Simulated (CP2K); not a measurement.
# AgSbO3 (R-3) in CP2K: a series of runs, part 2 of 2

CP2K 2026.2. Earlier steps stand in the parts before.

## 3. Band structure, PBEsol

File agsbo3_bands.inp:

```
&GLOBAL
  PROJECT agsbo3_bands
  RUN_TYPE ENERGY_FORCE
  PRINT_LEVEL LOW
&END GLOBAL
&FORCE_EVAL
  METHOD QS
  STRESS_TENSOR ANALYTICAL
  &DFT
    BASIS_SET_FILE_NAME BASIS_MOLOPT_UZH
    POTENTIAL_FILE_NAME POTENTIAL_UZH
    &MGRID
      CUTOFF 600
      REL_CUTOFF 60
      NGRIDS 4
    &END MGRID
    &QS
      METHOD GPW
      EPS_DEFAULT 1.0E-9
    &END QS
    &KPOINTS
      SCHEME MONKHORST-PACK 6 6 6
      GAMMA_CENTERED T
      SYMMETRY T
      SYMMETRY_BACKEND SPGLIB
    &END KPOINTS
    &SCF
      SCF_GUESS ATOMIC
      EPS_SCF 1.0E-6
      MAX_SCF 100
      ADDED_MOS 32
      CHOLESKY OFF
      EPS_EIGVAL 1.0E-7
      &DIAGONALIZATION ON
        ALGORITHM STANDARD
      &END DIAGONALIZATION
      &MIXING ON
        METHOD BROYDEN_MIXING
        ALPHA 0.4
        BETA 1.5
        NBUFFER 8
      &END MIXING
      &SMEAR ON
        METHOD FERMI_DIRAC
        ELECTRONIC_TEMPERATURE [K] 580.226
      &END SMEAR
    &END SCF
    &XC
      &XC_FUNCTIONAL
        &GGA_X_PBE_SOL
        &END GGA_X_PBE_SOL
        &GGA_C_PBE_SOL
        &END GGA_C_PBE_SOL
      &END XC_FUNCTIONAL
    &END XC
    &PRINT
      &KPOINTS ON
      &END KPOINTS
      &MULLIKEN ON
      &END MULLIKEN
      &MO ON
        ENERGIES T
        OCCUPATION_NUMBERS T
        &EACH
          QS_SCF 0
        &END EACH
        ADD_LAST NUMERIC
      &END MO
      &LOWDIN ON
      &END LOWDIN
      &HIRSHFELD ON
        SHAPE_FUNCTION DENSITY
      &END HIRSHFELD
      &BAND_STRUCTURE
        FILE_NAME bands.bs
        ADDED_MOS 2
        &KPOINT_SET
          UNITS B_VECTOR
          NPOINTS 10
          SPECIAL_POINT GAMMA 0.00000000 0.00000000 0.00000000
          SPECIAL_POINT L 0.50000000 0.00000000 0.00000000
          SPECIAL_POINT B1 0.50000000 0.21779330 -0.21779330
        &END KPOINT_SET
        &KPOINT_SET
          UNITS B_VECTOR
          NPOINTS 10
          SPECIAL_POINT B 0.78220670 0.50000000 0.21779330
          SPECIAL_POINT Z 0.50000000 0.50000000 0.50000000
          SPECIAL_POINT GAMMA 0.00000000 0.00000000 0.00000000
          SPECIAL_POINT X 0.35889665 0.00000000 -0.35889665
        &END KPOINT_SET
        &KPOINT_SET
          UNITS B_VECTOR
          NPOINTS 10
          SPECIAL_POINT Q 0.64110335 0.35889665 0.00000000
          SPECIAL_POINT F 0.50000000 0.50000000 0.00000000
          SPECIAL_POINT P1 0.64110335 0.64110335 0.21779330
          SPECIAL_POINT Z 0.50000000 0.50000000 0.50000000
        &END KPOINT_SET
        &KPOINT_SET
          UNITS B_VECTOR
          NPOINTS 10
          SPECIAL_POINT L 0.50000000 0.00000000 0.00000000
          SPECIAL_POINT P 0.78220670 0.35889665 0.35889665
        &END KPOINT_SET
      &END BAND_STRUCTURE
    &END PRINT
  &END DFT
  &SUBSYS
    &CELL
      A 6.3658924252 0.0000000000 0.0000000000
      B 4.1243175417 4.8491845897 0.0000000000
      C 4.1243175416 1.9064992149 4.4586827572
      PERIODIC XYZ
    &END CELL
    &COORD
      SCALED
      Sb  0.8371414400 0.8371414400 0.8371414400
      Sb  0.1628585600 0.1628585600 0.1628585600
      Ag  0.6387747000 0.6387747000 0.6387747000
      Ag  0.3612253000 0.3612253000 0.3612253000
      O   0.9558341300 0.1850499600 0.5601718200
      O   0.8149500400 0.4398281800 0.0441658700
      O   0.4398281800 0.0441658700 0.8149500400
      O   0.5601718200 0.9558341300 0.1850499600
      O   0.1850499600 0.5601718200 0.9558341300
      O   0.0441658700 0.8149500400 0.4398281800
    &END COORD
    &KIND Sb
      BASIS_SET TZVP-MOLOPT-PBE-GTH-q5
      POTENTIAL GTH-PBE-q5
    &END KIND
    &KIND Ag
      BASIS_SET TZVP-MOLOPT-PBE-GTH-q11
      POTENTIAL GTH-PBE-q11
    &END KIND
    &KIND O
      BASIS_SET TZVP-MOLOPT-PBE-GTH-q6
      POTENTIAL GTH-PBE-q6
    &END KIND
    &PRINT
      &ATOMIC_COORDINATES ON
      &END ATOMIC_COORDINATES
      &CELL ON
      &END CELL
    &END PRINT
  &END SUBSYS
  &PRINT
    &FORCES ON
    &END FORCES
    &STRESS_TENSOR ON
    &END STRESS_TENSOR
  &END PRINT
&END FORCE_EVAL
```

Potentials or basis: POTENTIAL_UZH Sb GTH-PBE-q5, Ag GTH-PBE-q11, O GTH-PBE-q6; TZVP-MOLOPT-PBE-GTH basis.

Run with:

```sh
> OMP_NUM_THREADS=1 mpirun -n 3 cp2k.psmp -i agsbo3_bands.inp -o agsbo3_bands.out
```

Wall time 2.4 min (3 MPI ranks of Arm Neoverse N1, shared host).

The run converged. Its results:

| Item | Value |
| --- | --- |
| Free energy | -4922.8378 eV |
| Pressure | 8.6 GPa |
| Largest force | 1.308 eV/Å |
| Band gap on the k mesh | none (metal or under the smearing width) |
| Mulliken charges | Sb +1.94; Ag +1.07; O -1.01 e |
| Hirshfeld charges | Sb +0.60; Ag +0.28; O -0.29 e |

Forces on the atoms (eV/Å):
```
Sb   0.089  0.041  0.027
Sb  -0.089 -0.041 -0.027
Ag  -0.082 -0.038 -0.025
Ag   0.082  0.038  0.025
O    0.736  1.066  0.178
O   -1.289 -0.112  0.190
O   -0.921 -0.183 -0.911
O    0.921  0.183  0.911
O    1.289  0.112 -0.190
O   -0.736 -1.066 -0.178
```

Stress tensor (GPa, compression positive):
```
 7.93 -0.54 -0.36
-0.54  8.85 -0.17
-0.36 -0.17  8.99
```

Levels at the corners of the path, in eV from the Fermi level:
```
point  band 32  band 33  band 34  band 35  band 36  band 37
    Γ    -0.67    -0.19    -0.19    -0.18     3.92     4.78
    L    -0.64    -0.43    -0.35     2.79     3.43     3.87
   B1    -0.67    -0.52    -0.34     3.22     3.64     4.01
    B    -0.67    -0.52    -0.34     3.22     3.64     4.01
    Z    -0.68    -0.67    -0.67     1.66     2.84     4.04
    Γ    -0.67    -0.19    -0.19    -0.18     3.92     4.78
    X    -0.58    -0.52    -0.33     3.22     3.56     4.02
    Q    -0.58    -0.52    -0.33     3.22     3.56     4.02
    F    -0.55    -0.51    -0.35     3.01     3.69     4.25
   P1    -0.69    -0.48    -0.37     3.06     3.68     3.96
    Z    -0.68    -0.67    -0.67     1.66     2.84     4.04
    L    -0.64    -0.43    -0.35     2.79     3.43     3.87
    P    -0.69    -0.48    -0.37     3.06     3.68     3.96
```

Caveat: Mulliken charges move with the basis; the potentials were made for another functional, which shifts forces and pressure; spin-orbit coupling is left out, which moves the levels of the heavy elements; the basis of atomic orbitals isn't converged, which shifts pressures, moduli and gaps.

## 4. Band structure, r2SCAN

agsbo3_bands.inp, as its differences from that of step 3:

```diff
@@ -12,5 +12,5 @@
     &MGRID
-      CUTOFF 600
+      CUTOFF 850
       REL_CUTOFF 60
-      NGRIDS 4
+      NGRIDS 5
     &END MGRID
@@ -18,3 +18,3 @@
       METHOD GPW
-      EPS_DEFAULT 1.0E-9
+      EPS_DEFAULT 1.0E-10
     &END QS
@@ -44,3 +44,3 @@
         METHOD FERMI_DIRAC
-        ELECTRONIC_TEMPERATURE [K] 580.226
+        ELECTRONIC_TEMPERATURE 300.56
       &END SMEAR
@@ -49,6 +49,6 @@
       &XC_FUNCTIONAL
-        &GGA_X_PBE_SOL
-        &END GGA_X_PBE_SOL
-        &GGA_C_PBE_SOL
-        &END GGA_C_PBE_SOL
+        &MGGA_X_R2SCAN
+        &END MGGA_X_R2SCAN
+        &MGGA_C_R2SCAN
+        &END MGGA_C_R2SCAN
       &END XC_FUNCTIONAL
@@ -68,7 +68,2 @@
       &END MO
-      &LOWDIN ON
-      &END LOWDIN
-      &HIRSHFELD ON
-        SHAPE_FUNCTION DENSITY
-      &END HIRSHFELD
       &BAND_STRUCTURE
@@ -78,3 +73,3 @@
           UNITS B_VECTOR
-          NPOINTS 10
+          NPOINTS 8
           SPECIAL_POINT GAMMA 0.00000000 0.00000000 0.00000000
@@ -85,3 +80,3 @@
           UNITS B_VECTOR
-          NPOINTS 10
+          NPOINTS 8
           SPECIAL_POINT B 0.78220670 0.50000000 0.21779330
@@ -93,3 +88,3 @@
           UNITS B_VECTOR
-          NPOINTS 10
+          NPOINTS 8
           SPECIAL_POINT Q 0.64110335 0.35889665 0.00000000
@@ -101,3 +96,3 @@
           UNITS B_VECTOR
-          NPOINTS 10
+          NPOINTS 8
           SPECIAL_POINT L 0.50000000 0.00000000 0.00000000
@@ -129,12 +124,12 @@
     &KIND Sb
-      BASIS_SET TZVP-MOLOPT-PBE-GTH-q5
-      POTENTIAL GTH-PBE-q5
+      BASIS_SET TZVP-MOLOPT-SCAN-GTH-q5
+      POTENTIAL GTH-SCAN-q5
     &END KIND
     &KIND Ag
-      BASIS_SET TZVP-MOLOPT-PBE-GTH-q11
-      POTENTIAL GTH-PBE-q11
+      BASIS_SET TZVP-MOLOPT-SCAN-GTH-q11
+      POTENTIAL GTH-SCAN-q11
     &END KIND
     &KIND O
-      BASIS_SET TZVP-MOLOPT-PBE-GTH-q6
-      POTENTIAL GTH-PBE-q6
+      BASIS_SET TZVP-MOLOPT-SCAN-GTH-q6
+      POTENTIAL GTH-SCAN-q6
     &END KIND
```

Potentials or basis: POTENTIAL_UZH Sb GTH-SCAN-q5, Ag GTH-SCAN-q11, O GTH-SCAN-q6; TZVP-MOLOPT-SCAN-GTH basis.

Run with:

```sh
> OMP_NUM_THREADS=1 mpirun -n 3 cp2k.psmp -i agsbo3_bands.inp -o agsbo3_bands.out
```

agsbo3_bands.out:

```text

 CP2K| version string:                                       CP2K version 2026.2
 CP2K| Input file name                                          agsbo3_bands.inp

 GLOBAL| Force Environment number                                              1
 GLOBAL| Basis set file name                                    BASIS_MOLOPT_UZH
 GLOBAL| Potential file name                                       POTENTIAL_UZH
 GLOBAL| MM Potential file name                                     MM_POTENTIAL
 GLOBAL| Coordinate file name                                      __STD_INPUT__
 GLOBAL| Method name                                                        CP2K
 GLOBAL| Project name                                               agsbo3_bands
 GLOBAL| Run type                                                   ENERGY_FORCE
 GLOBAL| FFT library                                                       FFTW3
[... 6 lines left out ...]
 GLOBAL| Total number of message passing processes                             3
 GLOBAL| Number of threads for this process                                    1
 GLOBAL| CPU model name                                                  UNKNOWN

 CELL| Volume [angstrom^3]:                                           137.636806
 CELL| Vector a [angstrom]:       6.366     0.000     0.000   |a| =     6.365892
 CELL| Vector b [angstrom]:       4.124     4.849     0.000   |b| =     6.365892
 CELL| Vector c [angstrom]:       4.124     1.906     4.459   |c| =     6.365892
 CELL| Angle (b,c), alpha [degree]:                                    49.618246
 CELL| Angle (a,c), beta  [degree]:                                    49.618246
 CELL| Angle (a,b), gamma [degree]:                                    49.618246
 CELL| Numerically orthorhombic:                                              NO
 CELL| Periodicity                                                           XYZ

 CELL_REF| Volume [angstrom^3]:                                       137.636806
 CELL_REF| Vector a [angstrom     6.366     0.000     0.000   |a| =     6.365892
 CELL_REF| Vector b [angstrom     4.124     4.849     0.000   |b| =     6.365892
 CELL_REF| Vector c [angstrom     4.124     1.906     4.459   |c| =     6.365892
 CELL_REF| Angle (b,c), alpha [degree]:                                49.618246
 CELL_REF| Angle (a,c), beta  [degree]:                                49.618246
 CELL_REF| Angle (a,b), gamma [degree]:                                49.618246
 CELL_REF| Numerically orthorhombic:                                          NO
 CELL_REF| Periodicity                                                       XYZ

[... 8 lines left out ...]
 TOTAL NUMBERS AND MAXIMUM NUMBERS

[... 1179 lines left out ...]
      10     O        3          6.988292                             -0.988292
 # Total charge                             68.000000                  0.000000

 !-----------------------------------------------------------------------------!

 KPOINTS| Band Structure Calculation
 KPOINTS| Number of k-point sets                                               4
 KPOINTS| Number of added MOs/bands                                            2
 KPOINTS| Number of k-points in set    1                                      17
 KPOINTS| In units of b-vector [2pi/Bohr]
 KPOINTS| Special point     1       GAMMA     0.000000     0.000000     0.000000
 KPOINTS| Special point     2           L     0.500000     0.000000     0.000000
 KPOINTS| Special point     3          B1     0.500000     0.217793    -0.217793
 KPOINTS| Number of k-points in set    2                                      25
 KPOINTS| In units of b-vector [2pi/Bohr]
 KPOINTS| Special point     1           B     0.782207     0.500000     0.217793
 KPOINTS| Special point     2           Z     0.500000     0.500000     0.500000
 KPOINTS| Special point     3       GAMMA     0.000000     0.000000     0.000000
 KPOINTS| Special point     4           X     0.358897     0.000000    -0.358897
 KPOINTS| Number of k-points in set    3                                      25
 KPOINTS| In units of b-vector [2pi/Bohr]
 KPOINTS| Special point     1           Q     0.641103     0.358897     0.000000
 KPOINTS| Special point     2           F     0.500000     0.500000     0.000000
 KPOINTS| Special point     3          P1     0.641103     0.641103     0.217793
 KPOINTS| Special point     4           Z     0.500000     0.500000     0.500000
 KPOINTS| Number of k-points in set    4                                       9
 KPOINTS| In units of b-vector [2pi/Bohr]
 KPOINTS| Special point     1           L     0.500000     0.000000     0.000000
 KPOINTS| Special point     2           P     0.782207     0.358897     0.358897

 ENERGY| Total FORCE_EVAL ( QS ) energy [hartree]           -180.244176626019311

 FORCES| Atomic forces [hartree/bohr]
 FORCES|   Atom     x               y               z               |f|
 FORCES|      1  1.62756374E-03  7.52347469E-04  4.96589584E-04   1.86053531E-03
 FORCES|      2 -1.62755530E-03 -7.52330705E-04 -4.96576004E-04   1.86051753E-03
 FORCES|      3 -4.30092373E-04 -1.98843420E-04 -1.31246790E-04   4.91674562E-04
 FORCES|      4  4.30192501E-04  1.98799500E-04  1.31209693E-04   4.91734494E-04
 FORCES|      5  1.53499068E-03  2.53837262E-03  4.93861280E-04   3.00722978E-03
 FORCES|      6 -2.92782860E-03 -2.67331347E-04  6.31282318E-04   3.00701908E-03
 FORCES|      7 -2.10065051E-03 -2.28505926E-04 -2.13979760E-03   3.00727141E-03
 FORCES|      8  2.10057338E-03  2.28537736E-04  2.13979322E-03   3.00721683E-03
 FORCES|      9  2.92780476E-03  2.67344947E-04 -6.31282341E-04   3.00699708E-03
 FORCES|     10 -1.53499816E-03 -2.53839082E-03 -4.93833330E-04   3.00724436E-03
 FORCES| Sum     1.17498112E-10  6.43203546E-11  3.17315618E-11
 FORCES| Total atomic force                                       1.37658296E-10

 STRESS| Analytical stress tensor [bar]
 STRESS|                        x                   y                   z
 STRESS|      x        1.95634925771E+04   1.61688431463E+03   1.06705030245E+03
 STRESS|      y        1.61688431463E+03   1.68122770786E+04   4.93252937528E+02
 STRESS|      z        1.06705030245E+03   4.93252937528E+02   1.63910745055E+04
 STRESS| 1/3 Trace                                             1.75889480537E+04
 STRESS| Determinant                                           5.32608523258E+12

 STRESS| Eigenvectors and eigenvalues of the analytical stress tensor [bar]
 STRESS|                        1                   2                   3
 STRESS| Eigenvalues   1.60649937159E+04   1.60655686781E+04   2.06362817671E+04
 STRESS|      x          -0.378374230952     -0.302529836680      0.874819203761
 STRESS|      y           0.914257364111      0.025696199392      0.404318163710
 STRESS|      z          -0.144797836726      0.952793473558      0.266867351365
```

Wall time 4.8 min (3 MPI ranks of Arm Neoverse N1, shared host).

Results:

* Free energy: -4904.6935 eV
* Pressure: 1.8 GPa
* Largest force: 0.155 eV/Å
* Band gap on the k mesh: 0.37 eV, indirect (least direct gap 0.37 eV)
* Band gap along the path: 0.37 eV, direct
* Mulliken charges: Sb +2.25; Ag +0.71; O -0.99 e

Forces on the atoms (eV/Å):
```
Sb   0.084  0.039  0.026
Sb  -0.084 -0.039 -0.026
Ag  -0.022 -0.010 -0.007
Ag   0.022  0.010  0.007
O    0.079  0.131  0.025
O   -0.151 -0.014  0.032
O   -0.108 -0.012 -0.110
O    0.108  0.012  0.110
O    0.151  0.014 -0.032
O   -0.079 -0.131 -0.025
```

Levels at the corners of the path, in eV from the valence-band top:
```
point  band 31  band 32  band 33  band 34  band 35  band 36  band 37  band 38
    Γ    -0.50    -0.50     0.00     0.00     0.37     4.49     5.41     5.48
    L    -0.70    -0.46    -0.25    -0.16     3.32     3.98     4.50     5.30
   B1    -0.58    -0.49    -0.33    -0.16     3.74     4.17     4.69     5.13
    B    -0.58    -0.49    -0.33    -0.16     3.74     4.17     4.69     5.13
    Z    -0.47    -0.47    -0.47    -0.47     2.14     3.41     4.59     7.24
    Γ    -0.50    -0.50     0.00     0.00     0.37     4.49     5.41     5.48
    X    -0.65    -0.40    -0.36    -0.15     3.75     4.08     4.69     5.10
    Q    -0.65    -0.40    -0.36    -0.15     3.75     4.08     4.69     5.10
    F    -0.74    -0.37    -0.34    -0.17     3.54     4.22     4.91     5.41
   P1    -0.65    -0.51    -0.29    -0.18     3.57     4.23     4.60     5.53
    Z    -0.47    -0.47    -0.47    -0.47     2.14     3.41     4.59     7.24
    L    -0.70    -0.46    -0.25    -0.16     3.32     3.98     4.50     5.30
    P    -0.65    -0.51    -0.29    -0.18     3.57     4.23     4.60     5.53
```

Caveat: Mulliken charges move with the basis; spin-orbit coupling is left out, which moves the levels of the heavy elements; the basis of atomic orbitals isn't converged, which shifts pressures, moduli and gaps.

## 5. Summary

| level | potentials or basis | smearing | EPS_DEFAULT | NGRIDS | points a segment of the path (NPOINTS) | CUTOFF of the grids | gap on the mesh (eV) | pressure (GPa) | largest force (eV/Å) |
| --- | --- | --- | --- | --- | --- | --- | --- | --- | --- |
| LDA | GTH_POTENTIALS Sb GTH-PADE-q5, Ag GTH-PADE-q11, O GTH-PADE-q6; TZVP-MOLOPT-PBE-GTH basis | fermi-dirac 0.05 eV | 1.0E-10 | 5 | 10 | 600 Ry | none | -0.4 | 0.70 |
| PBEsol | POTENTIAL_UZH Sb GTH-PBE-q5, Ag GTH-PBE-q11, O GTH-PBE-q6; TZVP-MOLOPT-PBE-GTH basis | fermi-dirac 0.05 eV | 1.0E-9 | 4 | 10 | 600 Ry | none | 8.6 | 1.31 |
| r2SCAN | POTENTIAL_UZH Sb GTH-SCAN-q5, Ag GTH-SCAN-q11, O GTH-SCAN-q6; TZVP-MOLOPT-SCAN-GTH basis | fermi-dirac 0.0259 eV | 1.0E-10 | 5 | 8 | 850 Ry | 0.37 | 1.8 | 0.15 |

Alike in all rows: task band structure; no spin polarisation; cell as given; k mesh 6 × 6 × 6.

Caveats: spin-orbit coupling is left out, which moves the levels of the heavy elements; the basis of atomic orbitals isn't converged, which shifts pressures, moduli and gaps; the potentials were made for another functional, which shifts forces and pressure (some runs).

Total energies depend on the potentials used, so only differences within one code and one set of settings carry meaning.
